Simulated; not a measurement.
## TiNi: band structure with PBEsol

TiNi:

```
Ni Ti
1.0
     2.88370    0.00000    0.00000
     0.00000    4.10620    0.00000
    -0.64457    0.00000    4.62268
Ni Ti
2 2
Cartesian
  -0.0011 3.0796 0.8080
  2.2402 1.0266 3.8146
  1.5161 1.0266 1.3017
  0.7230 3.0796 3.3209
```

| Quantity | Value |
| --- | --- |
| Program | unnamed code |
| Task | band structure |
| Functional | PBEsol |
| Potentials or basis | all-electron LAPW, inner shells corrected to Dirac's equation |
| Cutoff | 274 eV (chosen from the basis error) |
| Basis error allowed | 0.002 eV/atom |
| k mesh | 9 × 7 × 6 |
| Occupations | fermi-dirac, width 0.05 eV |
| Spin | collinear spin, ferromagnetic start |
| Starting moments | [1.0, 1.0, 1.0, 1.0] μB |

```yaml
Pressure: -5.9 GPa
Largest_force: 0.143 eV/Å
Band_gap_along_the_path: none (metal or under the smearing width)
Net_moment: 0.00 μB per cell
Absolute_moment: 0.00 μB per cell
```

Forces on the atoms (eV/Å):
```
Ni   0.078  0.000 -0.120
Ni  -0.078  0.000  0.120
Ti  -0.048  0.000 -0.015
Ti   0.048  0.000  0.015
```

Stress tensor (GPa, compression positive):
```
-4.38  0.00 -0.76
 0.00 -7.22  0.00
-0.76  0.00 -5.97
```

Levels at the corners of the path, in eV from the Fermi level:
Spin up:
```tsv
point	band 27	band 28	band 29	band 30	band 31	band 32	band 33	band 34
Γ	-1.51	-1.37	-0.41	0.20	0.32	0.40	1.21	2.14
Y	-1.71	-1.64	-0.70	0.16	0.19	0.39	0.58	1.40
H	-1.58	-1.14	-0.90	-0.42	-0.10	0.72	1.32	1.56
C	-1.48	-1.08	-0.82	-0.40	-0.20	0.72	1.37	1.55
E	-0.63	-0.63	0.15	0.15	0.45	0.45	0.80	0.80
M1	-0.71	-0.71	-0.15	-0.15	0.61	0.61	0.89	0.89
A	-0.95	-0.95	-0.52	-0.52	-0.24	-0.24	1.00	1.00
X	-1.59	-1.26	-1.14	-0.68	-0.19	0.35	0.93	1.25
```
Spin down:
```
point  band 28  band 29  band 30  band 31  band 32  band 33
    Γ    -1.37    -0.41     0.20     0.32     0.40     1.21
    Y    -1.64    -0.70     0.16     0.19     0.39     0.58
    H    -1.14    -0.90    -0.42    -0.10     0.72     1.32
    C    -1.08    -0.82    -0.40    -0.20     0.72     1.37
    E    -0.63     0.15     0.15     0.45     0.45     0.80
   M1    -0.71    -0.15    -0.15     0.61     0.61     0.89
    A    -0.95    -0.52    -0.52    -0.24    -0.24     1.00
    X    -1.26    -1.14    -0.68    -0.19     0.35     0.93
```

It took 49 s on 4 threads of Arm Neoverse V2 (shared host), peak memory 1.2 GiB.

Caveat: the starting moments weren't kept.
